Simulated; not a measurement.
Input and command of a calculation (plane waves; scalar-relativistic PAW potentials unless the input names others):

```yaml
crystal:
  lattice:
    - [1.5708632641, -2.159720099, 0.0]
    - [1.5708632641, 2.159720099, 0.0]
    - [0.0, 0.0, 5.0515914288]
  atoms:
    - { symbol: H, position: [0.5544747264, 0.4455252736, 0.4598642005] }
    - { symbol: H, position: [0.4455252736, 0.5544747264, 0.9598642005] }
    - { symbol: F, position: [0.7532388192, 0.2467611808, 0.3781357995] }
    - { symbol: F, position: [0.2467611808, 0.7532388192, 0.8781357995] }
basis:
  ecutwfc: 420
kpoints:
  mp_grid: { grid: [8, 7, 7] }
hamiltonian:
  xc: pbesol
scf:
  occupations: { method: gaussian, width: 0.02 }
  max_iter: 50
output:
  forces: true
  eigenvalues: true
  stress: true
```

```bash
dft run input.yaml --threads 1 --pin off --max-ram 1331MiB --backend cpu --events-out ev --progress --plain --runs-dir out
```

Abridged log:
```
Warning: crystal.symmetry: narrowed to the stabiliser of the k-point mesh — unitary ops 4 → 2; excluded 2 operations that carry a point of the 8×7×7 mesh (shift [0, 0, 0]) off the mesh (the run samples exactly the mesh kpoints.mp_grid names, as under crystal.symmetry.detect: false, and its converged state has the mesh's symmetry, not the crystal's; ε∞, the Born charges and the force constants of a linear response (`dielectric:` by the response, `phonons.method: dfpt`) are averaged over those of the crystal's operations that the state keeps within a tolerance, where `mesh_tensors`, `unaveraged_ ...
Basis set: ecut = 420 eV, 675 PW (Γ), exchange–correlation on 36×36×72 points (8 copies of the dense FFT grid, shifted against one another)
Bands: 12, of which v1, the nominal top of the filled ones, is band 8 counted from 1 (7 counted from 0)
Symmetry: 2 space group operations
k-points: 116 of 392 (time reversal used)
SCF iter   1: F=—  HF=-1632.675535 eV  |F-HF|=—  |Δ(HF+E_count)|=         —  Δρ=8.70e-3  dr2=1.23e-2  ethr=1.77e-3  ⟨swp⟩=5.1  Hψ=7354  notcnv=0
SCF iter   2: F=—  HF=-1632.672636 eV  |F-HF|=—  |Δ(HF+E_count)|=   2.90e-3  Δρ=3.30e-3  dr2=1.59e-3  ethr=7.68e-5  ⟨swp⟩=2.5  Hψ=3550  notcnv=0
SCF iter   3: F=—  HF=-1632.672013 eV  |F-HF|=—  |Δ(HF+E_count)|=   6.24e-4  Δρ=1.28e-3  dr2=1.25e-4  ethr=9.96e-6  ⟨swp⟩=2.4  Hψ=2598  notcnv=0
SCF iter   4: F=—  HF=-1632.671821 eV  |F-HF|=—  |Δ(HF+E_count)|=   1.92e-4  Δρ=1.26e-4  dr2=2.14e-6  ethr=7.78e-7  ⟨swp⟩=2.0  Hψ=2552  notcnv=0
SCF iter   5: F=—  HF=-1632.671943 eV  |F-HF|=—  |Δ(HF+E_count)|=   1.22e-4  Δρ=3.09e-5  dr2=1.08e-7  ethr=1.34e-8  ⟨swp⟩=2.8  Hψ=2626  notcnv=0
SCF iter   6: F=-1632.671943 eV  HF=-1632.671943 eV  |F-HF|=2.97e-10  |Δ(HF+E_count)|=   1.50e-7  Δρ=3.39e-6  dr2=1.99e-9  ethr=6.25e-10  ⟨swp⟩=5.0  Hψ=6257  notcnv=0
SCF 1 converged in 6 iterations: F = -1632.671943 eV  dr2 = 1.99e-9
SCF converged after 6 iterations
Free energy (F): -1632.671943 eV
Harris-Foulkes:  -1632.671943 eV  (|F-HF|=2.97e-10)
Internal energy: -1632.671943 eV  (E = F + TS)
E sigma→0 (E₀):  -1632.671943 eV
Fermi energy:    0.507231 eV
--- Forces (eV/Å), atoms counted from 1 ---
  atom   1  H      0.00002495    -0.05581243    -0.16517995
  atom   2  H     -0.00002495     0.05581243    -0.16517995
  atom   3  F     -0.00002225     0.12552079     0.16516260
  atom   4  F      0.00002225    -0.12552079     0.16516260
--- Stress (GPa, compression-positive) ---
       -0.059324      -0.000905       0.000000
       -0.000905       0.257477       0.000000
        0.000000       0.000000       0.275120
  P = ⅓ Tr σ = 0.1578 GPa (1.578 kbar)
```

One setting here is unusual or wrong in general: a mesh that breaks the symmetry (kpoints.mp_grid.grid: [8, 8, 6] → [8, 7, 7]). For this cell it did little harm to the result: the run converged in 6 SCF iterations (reference: 6) with an energy at zero smearing 0.03 meV/atom below the reference's, pressure 0.16 GPa, largest force 0.207 eV/Å, gap on the mesh 6.70 eV. The program drops the symmetry operations that the mesh breaks, which leaves more k-points to solve, 116 here. A reference run from the same start on usual settings converged with pressure 0.16 GPa, largest force 0.207 eV/Å, gap on the mesh 6.70 eV.

Of two timed runs behind this (inputs of 4 atoms), the shorter needed 3.8 s of wall time and the longer 5.4 s, on one thread (processor not recorded). Of these: PBEsol single point, 3.8 s. The program was a development build.
